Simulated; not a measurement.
## VH2: pressure against volume

VH2, Fm-3m, a = 4.210 Å. The structure is a COD entry; whether it is the stable form wasn't checked. The program: PBE, PAW, 420 eV, Γ-centred 16×16×16 mesh on 3 atoms, Gaussian smearing 0.10 eV; no spin polarisation. Symmetry fixes shape and atoms, so the cell is only scaled; pressure is positive in compression.

| V (Å³/atom) | P (GPa) |
| --- | --- |
| 5.472 | 28.80 |
| 5.659 | ? |
| 5.846 | 12.20 |
| 6.032 | 5.62 |
| 6.219 | -0.03 |
| 6.405 | -4.90 |
| 6.592 | -9.08 |
| 6.841 | -13.78 |

Question: Take V0 = 6.219 Å³/atom, count pressures from its P0 = -0.03 GPa, fit the third-order Birch–Murnaghan form to the other rows, and predict the missing pressure.

Answer: With the Eulerian strain f = ½[(V0/V)^(2/3) − 1] and y = (P − P0)/[3f(1 + 2f)^(5/2)], the form is the line y = B0 + 1.5 B0 (B0′ − 4) f. Rows (f, y): 0.04453, 174.4; 0.02105, 174.7; 0.01028, 174.1; -0.00973, 175.2; -0.01904, 174.6; -0.03079, 174.5. Means f = 0.002717, y = 174.58; Σ(Δf)² = 0.003893, ΣΔfΔy = -0.01443; the slope is their ratio. y = 174.6 − 3.707 f GPa, so B0 = 174.6 GPa and B0′ = 4 + 2 × (-3.707)/(3 × 174.6) = 3.99. At V = 5.659, f = 0.03246, y = 174.48 and P = 19.85 GPa. The run gave 19.86 GPa, so the fit is 0.01 GPa too low, within the rms miss on the fitted rows (0.01 GPa).

Wall time of the runs with 3 atoms in the input, where recorded: PBE single point (7 runs), 1.2 to 1.6 s each on one thread (processor not recorded); PBE cell relaxation, 1.7 s on 4 threads of AMD EPYC 9R45 (Zen 5). Each time covers all that its run computed. Some hosts were shared, and the program was a development build.
